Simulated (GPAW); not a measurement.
The system is Lu.

```
Lu
1.0
     3.50310    0.00000    0.00000
    -1.75155    3.03377    0.00000
     0.00000    0.00000    5.55090
Lu
2
Direct
  0.66667 0.33333 0.75000
  0.33333 0.66667 0.25000
```

```yaml
Program: GPAW 26.7.0
Task: relaxation of cell and atoms
Functional: TASK
Potentials_or_basis: GPAW PAW data sets (gpaw-data 1.2.1)
Cutoff: 800 eV
Basis: pw
k_mesh: 5 × 5 × 3
Occupations: fermi-dirac, width 0.05 eV
Spin: no spin polarisation
```

At the start: pressure 5.8 GPa; volume 29.50 Å³/atom.

Question: How do energy, volume and symmetry change on relaxing?

Answer: Over 5 steps the energy falls by 77.2 meV/atom and the volume is 33.69 Å³/atom (+14.2 %); space group P6_3/mmc (No. 194, to 0.05 Å).

The path:
| step | energy change (eV) | largest force (eV/Å) | pressure (GPa) | volume (Å³) |
| --- | --- | --- | --- | --- |
| 1 | 0.0000 | 0.0001 | 5.80 | 58.99 |
| 2 | -0.0328 | 0.0000 | 5.01 | 59.95 |
| 3 | -0.0838 | 0.0001 | 3.65 | 61.78 |
| 4 | -0.1313 | 0.0000 | 1.92 | 64.33 |
| 5 | -0.1544 | 0.0000 | 0.07 | 67.39 |

Final structure:
```xyz
2
Lattice="3.6546 0.0000 0.0000 -1.8273 3.1650 0.0000 0.0000 0.0000 5.8258" Properties=species:S:1:pos:R:3 pbc="T T T"
Lu    1.8273    1.0550    4.3694
Lu    0.0000    2.1100    1.4565
```

Caveat: the k mesh is coarse (spacing up to 0.41 Å⁻¹), so the values aren't converged; one-centre terms of the f shell are cut off; the real-space grid changes only in steps as the cell moves; the PAW data sets were made with another functional, which shifts forces and pressure a little; the volume moved by +14 % from the deposited cell, more than functionals usually miss.

The TASK cell relaxation behind this (2 atoms in its input) needed 14 min on one thread of Intel Xeon at 2.7 GHz. The host was shared with other jobs, which can slow a run.
